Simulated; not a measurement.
**All-electron card of ZrPt**

```yaml
crystal:
  lattice:
    - [3.31000, 0.00000, 0.00000]
    - [0.00000, 3.31000, 0.00000]
    - [0.00000, 0.00000, 3.31000]
  atoms:
    - { symbol: Zr, position: [0.50000, 0.50000, 0.50000] }
    - { symbol: Pt, position: [0.00000, 0.00000, 0.00000] }
```

Atoms are numbered in the order listed.

The cell comes from COD entry 1523369, which wasn't checked; take it as a given geometry.

Spin–orbit coupling is left out, though it moves levels of the heavy atoms by tenths of an eV or more.

Methods: DFT, PBE, all-electron LAPW, scalar-relativistic; DFT, PBE, PAW with the program's default frozen-core files, scalar-relativistic.

For LAPW: a Γ-centred 11×11×11 k mesh, Fermi–Dirac smearing of 0.08 eV, basis error target 0.25 meV/atom, no spin polarisation. PAW takes a cutoff of 420 eV at this cell. The runs share mesh, smearing and spin set-up. Values come from LAPW unless marked.

```yaml
Pressure_at_this_cell: 7.42 GPa
Band_gap: "none: bands cross the Fermi level, a metal"
Density_of_states_at_the_Fermi_level_0.2_eV_bin: 2.04 states/eV per cell
Löwdin_charges_with_0.20_e_of_the_cell_spilling_out_of_the_atomic_basis_so_their_sizes_and_signs_hang_on_that_basis: Zr1 0.10, Pt2 0.11 e
Bader_charges_from_the_PAW_run: Zr1 +1.58, Pt2 -1.58 e
Volume_per_atom: 18.13 Å³
```

Of two timed runs behind this (inputs of 2 atoms), the shorter took 27 s of wall time and the longer 67 s, on one thread of Intel Xeon Platinum 8175M (Skylake/Cascade Lake). Launch command: `dft run input.yaml --threads 1 --pin off --max-ram 2048MiB --backend cpu --events-out ev --progress --plain --runs-dir out`. The hosts were shared, and the program was a development build.
